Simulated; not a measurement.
HgF2: the effect of functional

HgF2:

```
Hg F
1.0
     0.00000    2.73256    2.73256
     2.73256    0.00000    2.73256
     2.73256    2.73256    0.00000
Hg F
1 2
Direct
  0.00000 0.00000 0.00000
  0.75000 0.75000 0.75000
  0.25000 0.25000 0.25000
```

The cell isn't the ideal one: volume scaled by 0.96.

Alike in all runs:

* Program: an electronic-structure code
* Task: single point
* Potentials or basis: built-in PAW
* Cutoff: 420 eV (not typed: the program's choice for these potentials)
* k mesh: 8 × 8 × 8
* Occupations: fermi-dirac, width 0.05 eV
* Spin: no spin polarisation

```csv
functional,gap on the mesh (eV),pressure (GPa)
LDA,0.69,-0.8
PBE,0.94,10.6
PBEsol,?,?
```

Problem. What does the run with functional PBEsol give?

Solution. gap on the mesh 0.79 eV; pressure 4.5 GPa.

Caveats: spin-orbit coupling is left out, which moves the levels of the heavy elements; the PAW data sets come from PBE, with cores solved anew for the run's functional, which leaves a small shift of forces and pressure (some runs).

Wall-clock times with 3 atoms in the input: LDA single point, 1.4 s; PBE single point, 1.4 s; PBEsol single point, 1.5 s. They ran on 2 threads of Arm Neoverse N1. This isn't a like-for-like benchmark. The hosts were shared, so the times are rough. The program was a development build.
